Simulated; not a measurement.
**How settings move the results for InSb**

```
In Sb
1.0
     2.91900    0.00000    0.00000
     0.00000    5.61800    0.00000
     0.00000    0.00000    3.06600
In Sb
1 1
Cartesian
  0.0000 0.0000 0.0000
  0.0000 2.8090 2.2995
```

Atom numbers follow the list: In1, Sb2.

The geometry is COD entry 1540804, unchecked; take it as a test cell. Its inner coordinates are ideal values, not refined ones.

No spin–orbit coupling, which matters for the heavy atoms here.

Method: DFT, PBE, all-electron LAPW, scalar-relativistic.

The runs use a Γ-centred 14×7×13 k mesh, Fermi–Dirac smearing of 0.08 eV, basis error target 1 meV/atom, no spin polarisation. One setting is then changed at a time.

```json
{"basis error target (meV/atom)": "1 (base)", "free energy less the base's (meV/atom)": "0.0", "P (GPa)": "9.92", "force In1 z (eV/Å)": "0.220", "cutoff chosen (eV)": "234"}
{"basis error target (meV/atom)": "3", "free energy less the base's (meV/atom)": "0.5", "P (GPa)": "9.93", "force In1 z (eV/Å)": "0.220", "cutoff chosen (eV)": "206"}
{"basis error target (meV/atom)": "10", "free energy less the base's (meV/atom)": "?", "P (GPa)": "9.94", "force In1 z (eV/Å)": "0.220", "cutoff chosen (eV)": "177"}
{"basis error target (meV/atom)": "30", "free energy less the base's (meV/atom)": "?", "P (GPa)": "10.00", "force In1 z (eV/Å)": "0.220", "cutoff chosen (eV)": "152"}
{"basis error target (meV/atom)": "0.1", "free energy less the base's (meV/atom)": "-0.2", "P (GPa)": "9.92", "force In1 z (eV/Å)": "0.220", "cutoff chosen (eV)": "295"}
```

Q: Give the missing entry: row "10", column "free energy less the base's (meV/atom)".

A: 2.1.

Q: Fill in "free energy less the base's (meV/atom)" for the row "30".

A: 7.4.

Cost: 5 timed runs behind this (inputs of 2 atoms) took 64 s to 3.5 min of wall time each (median 1.8 min), on one thread of Arm Neoverse V1 (where recorded). Launch command of the longest: `dft run input.yaml --threads 1 --pin off --max-ram 2048MiB --backend cpu --events-out ev --progress --plain --runs-dir out`. Some hosts were shared, and the program was a development build.
